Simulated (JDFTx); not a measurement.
# NbC (Niobocarbide) under changes of volume

One of the cells (11.158 Å³/atom); the others are scaled copies at fixed shape and fractional positions:

```
Nb C
1.0
     0.00000    2.23455    2.23455
     2.23455    0.00000    2.23455
     2.23455    2.23455    0.00000
Nb C
1 1
Direct
  0.00000 0.00000 0.00000
  0.50000 0.50000 0.50000
```

- Program: JDFTx 1.7.0 (patched build)
- Functional: PBE
- Potentials or basis: PseudoDojo-SR-PBE-0.5-standard
- Cutoff: 1116 eV
- Density cutoff: 4463 eV
- k mesh: 10 × 10 × 10
- Occupations: fermi-dirac, width 0.05 eV
- Spin: no spin polarisation

| volume (Å³/atom) | energy over the lowest point (meV/atom) | pressure (GPa) |
| --- | --- | --- |
| 10.488 | 59.09 | 25.6 |
| 10.711 | 29.14 | 17.4 |
| 10.934 | ? | ? |
| 11.158 | 0.62 | 3.4 |
| 11.381 | 0.00 | -2.6 |
| 11.604 | 7.31 | -8.0 |
| 11.827 | 21.76 | -12.8 |

Question: What does the run at 10.934 Å³/atom give?

Answer: Energy over the lowest point 10.00 meV/atom; pressure 10.0 GPa.

Worked out: A Birch-Murnaghan fit of order 3 (a polynomial in V^(-2/3)) to the other rows has its minimum at 11.28 Å³/atom with B0 = V·E''(V) = 300 GPa and B' = 4.2. It gives 10.02 meV/atom at 10.934 Å³/atom, against the run's 10.00, and -dE/dV = 10.1 GPa, against 10.0.

Energies are extrapolated to zero smearing.

Time and hardware: 7 timed runs behind this (PBE equation of state; inputs of 2 atoms) took 44 to 47 s of wall time each (median 44 s), on one thread of Arm Neoverse V1. Launch command: `jdftx -c 1 -i NbC.in -o NbC.out`. The hosts were shared with other jobs.
